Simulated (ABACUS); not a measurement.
Crystal: CaC2.

```xyz
3
Lattice="-1.9343 1.9343 3.2021 1.9343 -1.9343 3.2021 1.9343 1.9343 -3.2021" Properties=species:S:1:pos:R:3 pbc="T T T"
Ca    0.0000    0.0000    0.0000
C     0.0000    0.0000    2.5752
C     0.0000    0.0000    3.8290
```

The cell comes from a database or a generator and needn't be the stable form of this composition.

```yaml
Program: ABACUS 3.10.1
Task: single point
Functional: PBE
Potentials_or_basis: PseudoDojo NC SR 0.4.1 PBE standard
Cutoff: 1116 eV
Density_cutoff: 4463 eV
Basis: plane waves
k_mesh: 10 × 10 × 10
Occupations: fermi-dirac, width 0.05 eV
Spin: no spin polarisation
```

On this cell: pressure 0.9 GPa; largest force 0.496 eV/Å; band gap on the k mesh 1.34 eV, indirect (least direct gap 2.38 eV).

The same run follows on a disturbed copy (atoms moved at random, drawn with an rms of 0.05 Å):

```xyz
3
Lattice="-1.9343 1.9343 3.2021 1.9343 -1.9343 3.2021 1.9343 1.9343 -3.2021" Properties=species:S:1:pos:R:3 pbc="T T T"
Ca    0.0365    0.0039    0.0470
C    -0.0045   -0.0048    2.6151
C     0.0050    0.0001    3.8714
```

Problem. What changes?

Solution. The energy moves by +0.3 meV/atom; pressure 0.6 GPa; largest force 0.315 eV/Å; band gap on the k mesh 1.34 eV, indirect (least direct gap 2.37 eV).

Forces in eV/Å, atoms in the order of the input:
```
Ca  -0.099 -0.017 -0.027
C    0.066  0.017 -0.286
C    0.033  0.000  0.314
```

Stress tensor (GPa, compression positive):
```
0.61 0.02 0.09
0.02 0.63 0.05
0.09 0.05 0.70
```

A k mesh can miss the band edges.

Of two timed runs behind this (PBE single point; inputs of 3 atoms), the shorter took 17 s of wall time and the longer 87 s, on 4 MPI ranks of Intel Xeon 6975P-C (Granite Rapids). Launch command: `OMP_NUM_THREADS=1 mpirun -np 4 abacus > log`. The hosts were shared, so the times are rough.
